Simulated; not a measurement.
Runs of the program on ZrO2. The structure is tetragonal, space group P4_2/nmc (No. 137). The conventional cell has a = 3.596 Å, b = 3.596 Å, c = 5.177 Å, α = 90.00°, β = 90.00°, γ = 90.00°. Around Zr (site symmetry -4m2) lie 8 O at 2.08 to 2.37 Å. O (site symmetry 2mm) is surrounded by 4 Zr at 2.08 to 2.37 Å.

```tsv
task	level	spin	cell	k mesh	cutoff (eV)	smearing	points for each segment of the path	gap on the mesh (eV)	pressure (GPa)	relaxed volume (Å³/atom)	largest force (eV/Å)
band structure	RPBE	off	as given	7 × 7 × 5	420	fermi-dirac 0.05 eV	14	4.06	9.9	-	0.04
band structure	r2SCAN	off	as given	7 × 7 × 5	500	fermi-dirac 0.05 eV	14	(b)	1.5	-	0.06
relaxation of cell and atoms	RPBE	off	relaxed	7 × 7 × 5	420	fermi-dirac 0.05 eV	-	4.08	0.0	11.90	-
relaxation of cell and atoms	BLYP	off	relaxed	7 × 7 × 5	420	fermi-dirac 0.05 eV	-	(a)	0.0	11.98	-
band structure	BLYP	off	as given	7 × 7 × 5	420	fermi-dirac 0.05 eV	14	4.06	12.2	-	-
relaxation of cell and atoms	revPBE	off	relaxed	7 × 7 × 5	420	fermi-dirac 0.05 eV	-	4.08	0.0	(c)	-
band structure	PBEsol	SOC, no magnetisation	as given	5 × 5 × 4	420	fermi-dirac 0.05 eV	14	3.95	-2.0	-	0.06
single point	PBE	off	as given	7 × 7 × 5	420	gaussian 0.012 eV	-	4.02	5.3	-	0.04
```

Alike in all rows: potentials or basis built-in PAW.

Task: Estimate the missing entries.

Result: (a) 4.04; (b) 4.56; (c) 11.80.

Caveats: the PAW data sets come from PBE, with cores solved anew for the run's functional, which leaves a small shift of forces and pressure (some runs); odd divisions of the mesh miss points on the zone boundary, where band edges often lie, so the gap on the mesh can be too wide (some runs); the plane-wave basis is chosen anew once the cell has moved, so the energies of steps on either side of that aren't comparable (some runs).

A k mesh can miss the band edges, and rows without SOC leave out spin-orbit coupling on Zr.

Timing: 8 timed runs behind this (inputs of 6 atoms) needed 0.9 to 34 s of wall time each (median 7 s), on 2 threads of Intel Xeon 6975P-C (Granite Rapids). Of these: PBE single point, 0.9 s; BLYP band structure, 2.9 s; r2SCAN band structure, 5.4 s; revPBE cell relaxation, 8.6 s; RPBE cell relaxation, 9.2 s; PBEsol band structure with spin-orbit coupling, 34 s. The times give a sense of scale, and aren't a controlled comparison. The hosts were shared, and the program was a development build.
